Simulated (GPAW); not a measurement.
The system is TiAu.

```
CELL_PARAMETERS angstrom
3.25400 0.00000 0.00000
0.00000 3.25400 0.00000
0.00000 0.00000 3.25400
ATOMIC_POSITIONS crystal
Au 0.00000 0.00000 0.00000
Ti 0.50000 0.50000 0.50000
```

Measurements of this composition are mostly on another form, of space group No. 51.

* Program: GPAW 26.7.0
* Task: relaxation of cell and atoms
* Functional: PBEsol
* Dispersion: D3(BJ)
* Potentials or basis: PAW data sets generated in the run's folder for this functional
* Cutoff: 600 eV
* Basis: pw
* k mesh: 8 × 8 × 8
* Occupations: fermi-dirac, width 0.05 eV
* Spin: no spin polarisation

At the start: pressure -10.3 GPa; volume 17.23 Å³/atom.

**Question.** How do energy, volume and symmetry change on relaxing?

**Answer.** Over 4 steps the energy falls by 35.5 meV/atom and the volume is 16.11 Å³/atom (-6.5 %); space group Pm-3m (No. 221, to 0.05 Å).

Step by step:
```tsv
step	energy change (eV)	largest force (eV/Å)	pressure (GPa)	volume (Å³)
1	0.0000	0.0000	-10.26	34.46
2	-0.0415	0.0000	-7.04	33.65
3	-0.0702	0.0000	0.79	32.08
4	-0.0709	0.0000	-0.05	32.22
```

Final structure:
```cif
data_structure
_symmetry_space_group_name_H-M 'P 1'
_symmetry_Int_Tables_number 1
_cell_length_a 3.1822
_cell_length_b 3.1822
_cell_length_c 3.1822
_cell_angle_alpha 90.000
_cell_angle_beta 90.000
_cell_angle_gamma 90.000
_cell_volume 32.22
loop_
_atom_site_label
_atom_site_type_symbol
_atom_site_fract_x
_atom_site_fract_y
_atom_site_fract_z
_atom_site_occupancy
Au1 Au 0.00000 0.00000 0.00000 1
Ti1 Ti 0.50000 0.50000 0.50000 1
```

Caveat: with these Cu and Au data sets, volumes or pressures lay over 1.5 % or 2 GPa off other programs in two to four cells of ten; the real-space grid changes only in steps as the cell moves; pairwise dispersion overbinds metals, which lowers pressure and volume.

Timing: the PBEsol+D3(BJ) cell relaxation behind this (2 atoms in its input) took 56 s of wall time on one thread of Arm Neoverse V2. The host was shared with other jobs, which can slow a run.
